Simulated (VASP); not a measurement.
Set up this calculation in VASP 6.6.1, as the native input.

- Task: single point
- Functional: PBE
- Potentials or basis: VASP PAW PBE potentials, release 64 (Ta_sv_GW, S_GW)
- Cutoff: 450 eV
- k mesh: 5 × 5 × 4
- Occupations: gaussian, width 0.02 eV
- Spin: no spin polarisation
- Further INCAR settings: ALGO = Normal; EDIFF = 1e-06

The structure of TaS lies in POSCAR:

```
TaS
1.0
    3.2808899246      0.0000000000      0.0000000000
   -1.6404449623      2.8413340218      0.0000000000
    0.0000000000      0.0000000000      3.3327070000
Ta S
1 1
Direct
    0.6666666667      0.3333333333      0.0000000000
    0.0000000000      0.0000000000      0.5000000000
```

The cell comes from a database or a generator and needn't be the stable form of this composition.

The input as run:

INCAR

```
PREC = Accurate
ENCUT = 450
EDIFF = 1E-6
ISMEAR = 0
SIGMA = 0.02
LREAL = F
LASPH = T
NELM = 100
ALGO = Normal
ISIF = 2
LWAVE = F
LCHARG = F
GGA = PE
```

KPOINTS

```
regular mesh
0
Gamma
  5 5 4
```

Potentials or basis: VASP PAW PBE potentials, release 64 (Ta_sv_GW, S_GW).

The run is started by

```bash
$ cat potpaw_PBE.64/Ta_sv_GW/POTCAR potpaw_PBE.64/S_GW/POTCAR > POTCAR
$ mpirun -np 1 vasp_std > vasp.out
```

Results of the run:

* Pressure: -1.5 GPa
* Band gap on the k mesh: none (metal or under the smearing width)

Caveat: the k mesh is coarse (spacing up to 0.47 Å⁻¹), so the values aren't converged.

It took 8 s on 1 thread of Intel(R) Xeon(R) Platinum 8488C (Sapphire Rapids) (shared host), peak memory 0.14 GiB.
